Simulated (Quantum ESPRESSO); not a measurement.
# ZrB (Fm-3m) in Quantum ESPRESSO: reference runs, part 2 of 2

Quantum ESPRESSO 7.5. The steps go on from the part before.

## Step 3: Single point, PBE (atoms moved at random, drawn with an rms of 0.05 Å)

pw.in reads:

```
&CONTROL
  calculation = 'scf'
  prefix = 'pwscf'
  outdir = './tmp'
  pseudo_dir = './pseudo'
  tprnfor = .true.
  tstress = .true.
  disk_io = 'nowf'
/
&SYSTEM
  ibrav = 0
  nat = 2
  ntyp = 2
  ecutwfc = 55
  ecutrho = 440
  nbnd = 13
  occupations = 'smearing'
  smearing = 'fd'
  degauss = 0.00367493
/
&ELECTRONS
  conv_thr = 4d-10
  electron_maxstep = 120
  mixing_beta = 0.5
/
ATOMIC_SPECIES
Zr    91.2240 Zr_pbe_v1.uspp.F.UPF
B     10.8100 b_pbe_v1.4.uspp.F.UPF
CELL_PARAMETERS angstrom
   0.0000000000    2.3250000000    2.3250000000
   2.3250000000    0.0000000000    2.3250000000
   2.3250000000    2.3250000000    0.0000000000
ATOMIC_POSITIONS crystal
Zr    -0.0015920000    0.0098860000    0.0041700000
B      0.5024290000    0.4913190000    0.5152160000
K_POINTS automatic
10 10 10 0 0 0
```

Potentials or basis: SSSP 1.3 efficiency PBE.

On the command line:

```
OMP_NUM_THREADS=1 pw.x -in pw.in > pw.out
```

pw.out:

```text
This program is part of the open-source Quantum ESPRESSO suite
     for quantum simulation of materials; please cite
[... 6 lines left out ...]
     --------------------
     sticks:   dense  smooth     PW     G-vecs:    dense   smooth      PW
     Sum        1159     583    187                26469     9377    1687

     Using Slab Decomposition

     bravais-lattice index     =            0
     lattice parameter (alat)  =       6.2135  a.u.
     unit-cell volume          =     169.6272 (a.u.)^3
     number of atoms/cell      =            2
     number of atomic types    =            2
     number of electrons       =        15.00
     number of Kohn-Sham states=           13
     kinetic-energy cutoff     =      55.0000  Ry
     charge density cutoff     =     440.0000  Ry
     scf convergence threshold =      4.0E-10
     mixing beta               =       0.5000
     number of iterations used =            8  plain     mixing
[... 133 lines left out ...]
     iteration #  8     ecut=    55.00 Ry     beta= 0.50
     Davidson diagonalization with overlap
     ethr =  9.08E-12,  avg # of iterations =  2.2

     negative rho (up, down):  6.273E-02 0.000E+00

     End of self-consistent calculation

     Number of k-points >= 100: set verbosity='high' to print the bands.

     the Fermi energy is    14.6878 ev

!    total energy              =    -105.57274129 Ry
     estimated scf accuracy    <          7.1E-12 Ry
     smearing contrib. (-TS)   =      -0.00060524 Ry
     internal energy E=F+TS    =    -105.57213604 Ry

     The total energy is F=E-TS. E is the sum of the following terms:
     one-electron contribution =      -8.25381560 Ry
     hartree contribution      =      12.39576049 Ry
     xc contribution           =     -20.96365953 Ry
     ewald contribution        =     -88.75042141 Ry

     convergence has been achieved in   8 iterations

     negative rho (up, down):  6.273E-02 0.000E+00

     Forces acting on atoms (cartesian axes, Ry/au):

     atom    1 type  1   force =    -0.00656597    0.01319012   -0.01273057
     atom    2 type  2   force =     0.00656597   -0.01319012    0.01273057

     Total force =     0.027538     Total SCF correction =     0.000003

     Computing stress (Cartesian axis) and pressure

     negative rho (up, down):  6.273E-02 0.000E+00
          total   stress  (Ry/bohr**3)                   (kbar)     P=      344.94
   0.00233397   0.00000479  -0.00000463          343.34        0.70       -0.68
   0.00000479   0.00235109   0.00000921            0.70      345.86        1.35
  -0.00000463   0.00000921   0.00234956           -0.68        1.35      345.63

=------------------------------------------------------------------------------=
   JOB DONE.
=------------------------------------------------------------------------------=
```

Hardware: 1 thread of Arm Neoverse V2, shared host.

What came out:

| Item | Value |
| --- | --- |
| Free energy | -1436.3903 eV |
| Pressure | 34.5 GPa |
| Largest force | 0.501 eV/Å |
| Band gap on the k mesh | none (metal or under the smearing width) |

Forces in eV/Å, atoms in the order of the input:
```
Zr  -0.169  0.339 -0.327
B    0.169 -0.339  0.327
```

Stress tensor (GPa, compression positive):
```
34.33  0.07 -0.07
 0.07 34.59  0.14
-0.07  0.14 34.56
```

Levels at points of the mesh, in eV from the Fermi level:
| k point | band 4 | band 5 | band 6 | band 7 | band 8 | band 9 | band 10 | band 11 | band 12 | band 13 |
| --- | --- | --- | --- | --- | --- | --- | --- | --- | --- | --- |
| (0.00, 0.00, 0.00) | -24.52 | -8.32 | 1.87 | 1.90 | 1.92 | 3.42 | 3.53 | 3.88 | 4.03 | 4.11 |
| (0.00, 0.00, -0.50) | -24.62 | -4.19 | -3.60 | -1.41 | -1.40 | 5.77 | 5.78 | 7.37 | 8.25 | 13.25 |
| (0.00, -0.50, -0.50) | -24.86 | -6.49 | -1.14 | -0.30 | 2.52 | 2.58 | 5.50 | 6.94 | 6.94 | 10.67 |
| (0.50, 0.50, 0.50) | -24.62 | -4.19 | -3.61 | -1.41 | -1.40 | 5.77 | 5.77 | 7.37 | 8.23 | 13.15 |
| (-0.50, 0.00, 0.00) | -24.62 | -4.19 | -3.61 | -1.41 | -1.40 | 5.77 | 5.77 | 7.37 | 8.23 | 13.16 |
| (0.00, -0.50, 0.00) | -24.62 | -4.21 | -3.59 | -1.42 | -1.41 | 5.78 | 5.78 | 7.37 | 8.27 | 13.32 |
| (-0.50, 0.00, -0.50) | -24.85 | -6.49 | -1.13 | -0.30 | 2.53 | 2.56 | 5.49 | 6.94 | 6.94 | 10.64 |
| (-0.50, -0.50, 0.00) | -24.85 | -6.49 | -1.13 | -0.30 | 2.53 | 2.56 | 5.50 | 6.94 | 6.94 | 10.64 |
